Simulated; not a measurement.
AsP3: course of a relaxation

Computed with an electronic-structure code, DFT PBE+D3(BJ), scalar-relativistic, plane waves, PAW. Settings: 420 eV cutoff, 12×12×8 k-mesh, Gaussian smearing of 0.10 eV, no spin polarisation.

What was changed: 3 of 4 As sites taken by P, cell and atoms relaxed.

Command:

```bash
dft run input.yaml --threads 1 --pin off --max-ram 2560MiB --backend cpu --events-out ev --progress --plain --runs-dir out
```

Input:

```yaml
crystal:
  lattice:
    - [-1.7584617102, 3.0457450252, 0.0]
    - [-1.7584617102, -1.0152483417, -3.030975746]
    - [-3.5169234204, -2.0304966835, 3.030975746]
  atoms:
    - { symbol: As, position: [0.5, 0.0344103378, 0.7327948311] }
    - { symbol: P, position: [0.0, 0.5344103378, 0.2327948311] }
    - { symbol: P, position: [0.5, 0.9655896622, 0.2672051689] }
    - { symbol: P, position: [0.0, 0.4655896622, 0.7672051689] }
basis:
  ecutwfc: 420
kpoints:
  mp_grid: { grid: [12, 12, 8] }
hamiltonian:
  xc: pbe
  dispersion: d3bj
scf:
  occupations: { method: gaussian, width: 0.1 }
output:
  forces: true
  stress: true
  eigenvalues: true
relax:
  adjacent_minimum: "off"
  f_tol: 0.015
  max_steps: 60
  cell: { stress_tol: 0.15 }
```

F is the free energy. Steps run on the plane waves of an earlier cell, but the last one, and at times one on the way, on a freshly chosen basis, so a repeated geometry can differ a little in energy.

Steps:

| step | F − F(1) (eV) | largest force component (eV/Å) | V (Å³/atom) | P (GPa) |
| --- | --- | --- | --- | --- |
| 1 | 0.0000 | 0.508 | 16.233 | 1.60 |
| 2 | -0.0395 | 0.385 | 16.484 | 0.28 |
| 3 | -0.0612 | 0.126 | 16.653 | 0.79 |
| 4 | -0.0640 | 0.037 | 16.813 | -0.27 |
| 5 | -0.0643 | 0.012 | 16.778 | -0.02 |
| 6 | -0.0647 | 0.012 | 16.778 | 0.00 |

Relaxed structure:

```yaml
crystal:
  lattice:
    - [-1.77003, 3.06578, 0.00000]
    - [-1.76276, -1.01773, -3.09394]
    - [-3.53821, -2.04279, 3.10376]
  atoms:
    - { symbol: As, position: [0.50000, 0.02802, 0.73512] }
    - { symbol: P, position: [0.00000, 0.54754, 0.22396] }
    - { symbol: P, position: [0.50000, 0.95303, 0.26107] }
    - { symbol: P, position: [0.00000, 0.47141, 0.77985] }
```

The structure is monoclinic, space group Pm (No. 6). The conventional cell has a = 3.703 Å, b = 3.540 Å, c = 5.131 Å, α = 90.00°, β = 93.88°, γ = 90.00°. As (site symmetry m) is surrounded by 6 P at 2.41 to 2.74 Å. P (site symmetry m) has 3 P at 2.28 to 2.32 Å as nearest neighbours. Around P (site symmetry m) lie 2 P at 2.32 Å and 1 As at 2.43 Å. Around P (site symmetry m) lie 1 P at 2.28 Å and 2 As at 2.41 Å.

The run converged. It took 2.6 min on 1 thread of Intel(R) Xeon(R) 6975P-C (Granite Rapids), on a shared host, peak memory 0.91 GiB.